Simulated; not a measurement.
The system is BiBrO.

```
Bi Br O
1.0
     3.91600    0.00000    0.00000
     0.00000    3.91600    0.00000
     0.00000    0.00000    8.07700
Bi Br O
2 2 2
Direct
  0.50000 0.00000 0.84600
  0.00000 0.50000 0.15400
  0.50000 0.00000 0.34700
  0.00000 0.50000 0.65300
  0.50000 0.50000 0.00000
  0.00000 0.00000 0.00000
```

Base run:

* Program: an electronic-structure code
* Functional: BLYP
* Potentials or basis: built-in PAW
* Cutoff: 420 eV
* Density cutoff: 1680 eV
* k mesh: 7 × 7 × 4
* Occupations: fermi-dirac, width 0.05 eV
* Spin: no spin polarisation

Its results: band gap on the k mesh 2.26 eV, indirect (least direct gap 2.41 eV); pressure 8.1 GPa; largest force 0.639 eV/Å.

Problem. The run is repeated on the same cell with these changes: functional from BLYP to PBEsol. What comes out?

Solution. Band gap on the k mesh 2.08 eV, indirect (least direct gap 2.27 eV); pressure 0.0 GPa; largest force 0.158 eV/Å.

PBEsol binds more tightly than BLYP, so the same cell stands under less pressure.

Caveats: spin-orbit coupling is left out, which as a rule narrows the gap of such compounds by several tenths of an eV; the PAW data sets come from PBE, with cores solved anew for the run's functional, which leaves a small shift of forces and pressure; the potentials were made for another functional, which shifts forces and pressure (some runs).

Not every run made on this cell is shown here.

Wall times with 6 atoms in the input: BLYP band structure, 6.4 s; PBEsol band structure, 8.6 s. They ran on 2 threads of Intel Xeon 6975P-C (Granite Rapids). Launch command: `dft run input.yaml --threads 2 --pin off --max-ram 5632MiB --backend cpu --events-out ev --progress --plain --runs-dir out`. The times give a sense of scale, and aren't a controlled comparison. The hosts were shared, and the program was a development build.
